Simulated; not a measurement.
## GaN: Be on a Ga site

These are results of DFT PBE, scalar-relativistic, plane waves, PAW, not measurements. Settings: 420 eV cutoff, 3×3×3 k-mesh, Gaussian smearing of 0.01 eV, collinear spin in charge 0 alone.

Host crystal, relaxed:

```
Ga N
1.0
     3.21837    0.00000    0.00000
    -1.60919    2.78719    0.00000
     0.00000    0.00000    5.24317
Ga N
2 2
Direct
  0.66667 0.33333 0.49913
  0.33333 0.66667 0.99913
  0.66667 0.33333 0.87587
  0.33333 0.66667 0.37587
```

Supercell of 16 atoms, rows in host cell vectors: 0 0 -1; 0 -2 0; -2 0 0. Atoms relax at the host's cell from a start displaced at random by 0.06 Å near the defect, so other minima may exist. The cell is small, so energies carry finite-size errors of tenths of an eV. The host's Kohn–Sham gap is 1.71 eV. Atoms are taken from and returned to the elements' standard states. Charged cells are corrected for image charges with the computed static dielectric tensor (mean 10.9) and aligned with the host's potential at far atoms (alignment terms reach 0.84 eV; the program doubts the alignment in some charges, where it is up to 0.84 eV). No band-filling term is added, and the Fermi level counts from the host's valence band top.

Starting moments were lost in some runs.

Defect: Be on a Ga site at (0.667, 0.333, 0.499) of the host cell.

Problem. What is the formation energy of the neutral defect?

Solution. 1.11 eV.

Problem. Does the neutral defect carry a moment, and how do its surroundings relax?

Solution. It adds no moment. The nearest neighbours before are 3 N at 1.97 Å, 1 N at 1.98 Å; after relaxation the atoms near the site are 1 N at 1.79 Å, 3 N at 1.88 Å; the largest move is 0.15 Å.

Problem. Charges 0, -1 were computed. Which is stable where in the gap?

Solution. Among the charges computed the stable one is 0 at the valence band top, changing to -1 at 0.24 eV. In charge 0 the cell has partly filled bands: a level of the defect may be part filled, the carrier may sit in the host's bands, or levels may cross between the k points, so transitions that involve it are doubtful. Without the alignment that the program doubts, the level (0/-1) would lie at -0.60 eV, outside the gap, so these runs don't decide whether the defect changes charge there. Levels between neighbouring charges: (0/-1) 0.24 eV.

Cost: 3 runs of about 15 core-minutes in all, on Arm Neoverse N1 (shared hosts).